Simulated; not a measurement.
**TaInSe2 (P-6m2)**

Computed with an electronic-structure code, DFT PBE+D3(BJ), scalar-relativistic, plane waves, PAW.

Plane waves to 420 eV, a k mesh through Γ of 15×15×6 on the computed 4-atom cell and Gaussian smearing (0.10 eV); no spin polarisation.

The structure is relaxed at this level of theory with its symmetry kept. Whether it is the stable form of this composition wasn't checked.

The structure is hexagonal, space group P-6m2 (No. 187). Conventional cell: a = 3.391 Å, b = 3.391 Å, c = 9.301 Å, α = 90.00°, β = 90.00°, γ = 120.00°. Around Ta (site symmetry -6m2) lie 6 Se at 2.58 Å. In (site symmetry -6m2) has 2 Se at 2.97 Å and 6 In at 3.39 Å as nearest neighbours. Se (site symmetry 3m) has 3 Ta at 2.58 Å and 1 In at 2.97 Å as nearest neighbours.

- Volume per atom: 23.15 Å³
- Kohn–Sham band gap: none (metal)
- Density of states at the Fermi level: 1.42 states/eV per cell
- Löwdin character within 0.5 eV of the Fermi level: Ta 5d 54 %, Se 4p 17 %, In 5p 15 %, In 5s 8 %
- Bader charges (e): Ta (1 in the cell) 1.40, In (1 in the cell) 0.28, Se (2 in the cell) -0.84

Spin-orbit coupling is left out, which matters for the bands of heavy elements.

Cost: 1 run of about 2.2 core-minutes, on Arm Neoverse V2 (shared hosts).